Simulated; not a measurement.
Input, command and steps of a relaxation.

```yaml
crystal:
  lattice:
    - [3.6686778783, 2.1181121606, 5.438720066]
    - [-3.6686778783, 2.1181121606, 5.438720066]
    - [0.0, -4.2362243212, 5.438720066]
  atoms:
    - { symbol: Na, position: [0.966458979, 0.533541021, 0.25] }
    - { symbol: Na, position: [0.25, 0.966458979, 0.533541021] }
    - { symbol: Na, position: [0.533541021, 0.25, 0.966458979] }
    - { symbol: Na, position: [0.033541021, 0.466458979, 0.75] }
    - { symbol: Na, position: [0.75, 0.033541021, 0.466458979] }
    - { symbol: Na, position: [0.466458979, 0.75, 0.033541021] }
    - { symbol: S, position: [0.1398494545, 0.1398494545, 0.1398494545] }
    - { symbol: S, position: [0.3601505455, 0.3601505455, 0.3601505455] }
    - { symbol: S, position: [0.8601505455, 0.8601505455, 0.8601505455] }
    - { symbol: S, position: [0.6398494545, 0.6398494545, 0.6398494545] }
    - { symbol: Au, position: [0.0, 0.0, 0.0] }
    - { symbol: Au, position: [0.5, 0.5, 0.5] }
basis:
  ecutwfc: 420
kpoints:
  mp_grid: { grid: [6, 6, 6] }
hamiltonian:
  xc: pbe
scf:
  occupations: { method: gaussian, width: 0.02 }
output:
  forces: true
  stress: true
  eigenvalues: true
relax:
  adjacent_minimum: "off"
  f_tol: 0.01
  max_steps: 30
  cell: { stress_tol: 0.1, fix: [volume] }
```

```bash
dft run input.yaml --threads 2 --pin off --max-ram 5120MiB --backend cpu --events-out ev --progress --plain --runs-dir out
```

All numbers below come from DFT PBE, scalar-relativistic, plane waves, PAW.

The volume is held at 0.88 times that of the relaxed cell.

Of 4 frames 3 are shown, positions in Å and forces in eV/Å; the SCF threshold varies from step to step. Steps run on the plane waves of an earlier cell, with a Pulay correction in the pressure. The basis is chosen afresh for the last frame, the zero of the energies, and at times for earlier ones too; energy and pressure step there, also at an unchanged geometry.

```xyz
12
Lattice="3.6687 2.1181 5.4387 -3.6687 2.1181 5.4387 0.0000 -4.2362 5.4387" Properties=species:S:1:pos:R:3:forces:R:3 pbc="T T T" step=1 free_energy_over_end_meV_per_atom=1.03 pressure_GPa=5.01
Na    1.5882    2.1181    9.5178    0.0081    0.0000    0.0000
Na   -2.6285    0.3164    9.5178   -0.0040    0.0070    0.0000
Na    1.0402   -2.4345    9.5178   -0.0040   -0.0070    0.0000
Na   -1.5882   -2.1181    6.7984   -0.0081    0.0000    0.0000
Na    2.6285   -0.3164    6.7984    0.0040   -0.0070    0.0000
Na   -1.0402    2.4345    6.7984    0.0040    0.0070    0.0000
S     0.0000    0.0000    2.2818    0.0000    0.0000    0.2778
S     0.0000    0.0000    5.8763    0.0000    0.0000   -0.2778
S     0.0000    0.0000   14.0344    0.0000    0.0000   -0.2778
S     0.0000    0.0000   10.4399    0.0000    0.0000    0.2778
Au    0.0000    0.0000    0.0000    0.0000    0.0000    0.0000
Au    0.0000    0.0000    8.1581    0.0000    0.0000    0.0000
12
Lattice="3.6584 2.1122 5.4694 -3.6584 2.1122 5.4694 0.0000 -4.2243 5.4694" Properties=species:S:1:pos:R:3:forces:R:3 pbc="T T T" step=2 free_energy_over_end_meV_per_atom=0.02 pressure_GPa=4.58
Na    1.5863    2.1122    9.5715   -0.0046    0.0000    0.0000
Na   -2.6223    0.3177    9.5715    0.0023   -0.0040    0.0000
Na    1.0360   -2.4299    9.5715    0.0023    0.0040    0.0000
Na   -1.5863   -2.1122    6.8368    0.0046    0.0000    0.0000
Na    2.6223   -0.3177    6.8368   -0.0023    0.0040    0.0000
Na   -1.0360    2.4299    6.8368   -0.0023   -0.0040    0.0000
S     0.0000    0.0000    2.3008    0.0000    0.0000    0.0160
S     0.0000    0.0000    5.9034    0.0000    0.0000   -0.0160
S     0.0000    0.0000   14.1075    0.0000    0.0000   -0.0160
S     0.0000    0.0000   10.5049    0.0000    0.0000    0.0160
Au    0.0000    0.0000    0.0000    0.0000    0.0000    0.0000
Au    0.0000    0.0000    8.2041    0.0000    0.0000    0.0000
12
Lattice="3.6569 2.1113 5.4739 -3.6569 2.1113 5.4739 0.0000 -4.2226 5.4739" Properties=species:S:1:pos:R:3:forces:R:3 pbc="T T T" step=4 free_energy_over_end_meV_per_atom=0.00 pressure_GPa=4.54
Na    1.5851    2.1113    9.5794   -0.0008    0.0000    0.0000
Na   -2.6210    0.3171    9.5794    0.0004   -0.0007    0.0000
Na    1.0359   -2.4284    9.5794    0.0004    0.0007    0.0000
Na   -1.5851   -2.1113    6.8424    0.0008    0.0000    0.0000
Na    2.6210   -0.3171    6.8424   -0.0004    0.0007    0.0000
Na   -1.0359    2.4284    6.8424   -0.0004   -0.0007    0.0000
S     0.0000    0.0000    2.3025    0.0000    0.0000   -0.0001
S     0.0000    0.0000    5.9084    0.0000    0.0000    0.0001
S     0.0000    0.0000   14.1194    0.0000    0.0000    0.0001
S     0.0000    0.0000   10.5134    0.0000    0.0000   -0.0001
Au    0.0000    0.0000    0.0000    0.0000    0.0000    0.0000
Au    0.0000    0.0000    8.2109    0.0000    0.0000    0.0000
```

It took 51 s on 2 threads of Arm Neoverse V2 (shared host), peak memory 0.79 GiB.

Spin–orbit coupling is left out, which can shift energies with elements as heavy as these.